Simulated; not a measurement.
## AlIr under changes of volume

One of the cells (13.427 Å³/atom); the others are scaled copies at fixed shape and fractional positions:

```
Ir Al
1.0
     2.99455    0.00000    0.00000
     0.00000    2.99455    0.00000
     0.00000    0.00000    2.99455
Ir Al
1 1
Cartesian
  1.4973 1.4973 1.4973
  0.0000 0.0000 0.0000
```

The cell comes from a database or a generator and needn't be the stable form of this composition.

* Program: an electronic-structure code
* Functional: PBEsol
* Potentials or basis: all-electron LAPW, scalar-relativistic
* Cutoff: 268 eV (chosen from the basis error)
* Basis error allowed: 0.0005 eV/atom
* k mesh: 9 × 9 × 9
* Occupations: fermi-dirac, width 0.05 eV
* Spin: no spin polarisation

| volume (Å³/atom) | energy over the lowest point (meV/atom) | pressure (GPa) |
| --- | --- | --- |
| 12.621 | 32.70 | 15.6 |
| 12.890 | 12.11 | 9.2 |
| 13.158 | 1.57 | 3.6 |
| 13.427 | 0.00 | -1.5 |
| 13.695 | 6.46 | -6.0 |
| 13.964 | 20.08 | -10.0 |
| 14.232 | ? | ? |

Q: What does the run at 14.232 Å³/atom give?

A: Energy over the lowest point 40.11 meV/atom; pressure -13.7 GPa.

Worked out: A Birch-Murnaghan fit of order 3 (a polynomial in V^(-2/3)) to the other rows has its minimum at 13.34 Å³/atom with B0 = V·E''(V) = 246 GPa and B' = 4.6. It gives 40.07 meV/atom at 14.232 Å³/atom, against the run's 40.11, and -dE/dV = -13.7 GPa, against -13.7.

Energies are extrapolated to zero smearing.

Timing: 7 timed runs behind this (PBEsol single point; inputs of 2 atoms) took 9.3 to 10 s of wall time each (median 9.6 s), on one thread of Arm Neoverse V2. Launch command: `dft run input.yaml --threads 1 --pin off --max-ram 3072MiB --backend cpu --events-out ev --progress --plain --runs-dir out`. The hosts were shared with other jobs. The program was a development build.
